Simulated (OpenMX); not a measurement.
# SnS2 (Berndtite-2T) under changes of volume

One of the cells (22.432 Å³/atom); the others are scaled copies at fixed shape and fractional positions:

```
Sn S
1.0
     3.63900    0.00000    0.00000
    -1.81950    3.15147    0.00000
     0.00000    0.00000    5.86800
Sn S
1 2
Direct
  0.00000 0.00000 0.00000
  0.66667 0.33333 0.75000
  0.33333 0.66667 0.25000
```

* Program: OpenMX 3.8.5
* Functional: LDA
* Potentials or basis: OpenMX 2013 LDA set, Sn7.0-s3p2d2, S7.0-s2p2d1f1, fixed grid of 42 × 42 × 80 points
* k mesh: 9 × 9 × 5
* Occupations: fermi-dirac, width 0.05 eV
* Spin: no spin polarisation

```csv
volume (Å³/atom),energy over the lowest point (meV/atom),gap on the mesh (eV),largest force (eV/Å)
21.086,40.44,1.35,1.137
21.535,21.49,1.32,0.871
21.983,8.82,1.28,0.627
22.432,1.85,1.25,0.402
22.880,0.00,1.21,0.195
23.329,?,?,?
23.778,9.38,1.13,0.171
```

Task: What does the run at 23.329 Å³/atom give?

Result: Energy over the lowest point 2.70 meV/atom; gap on the mesh 1.17 eV; largest force 0.005 eV/Å.

Worked out: A Birch-Murnaghan fit of order 3 (a polynomial in V^(-2/3)) to the other rows has its minimum at 22.83 Å³/atom with B0 = V·E''(V) = 84 GPa and B' = 4.6 at fixed shape and positions, which overstates the stiffness. It gives 2.64 meV/atom at 23.329 Å³/atom, against the run's 2.70. A straight line through the other rows of the gap, of slope -1.83 eV per unit of ln V, gives 1.17 eV, against the run's 1.17.

Energies are extrapolated to zero smearing.

Caveats: the basis has few d functions beyond the semicore shells, which can make volumes several per cent too large; spin-orbit coupling is left out, which moves the levels of the heavy elements; an odd mesh through Γ misses points on the zone boundary, where band edges often lie; the basis of atomic orbitals isn't converged, which shifts pressures, moduli and gaps; forces of over 1 eV/Å show positions far from the minimum, so gaps and moduli don't describe the material at rest (some runs).

Time and hardware: 7 timed runs behind this (LDA single point; inputs of 3 atoms) needed 89 s to 1.7 min of wall time each (median 97 s), on one thread of Arm Neoverse V2. Launch command: `openmx SnS2.dat -nt 1 > SnS2.std`. The hosts were shared with other jobs, which can slow a run.
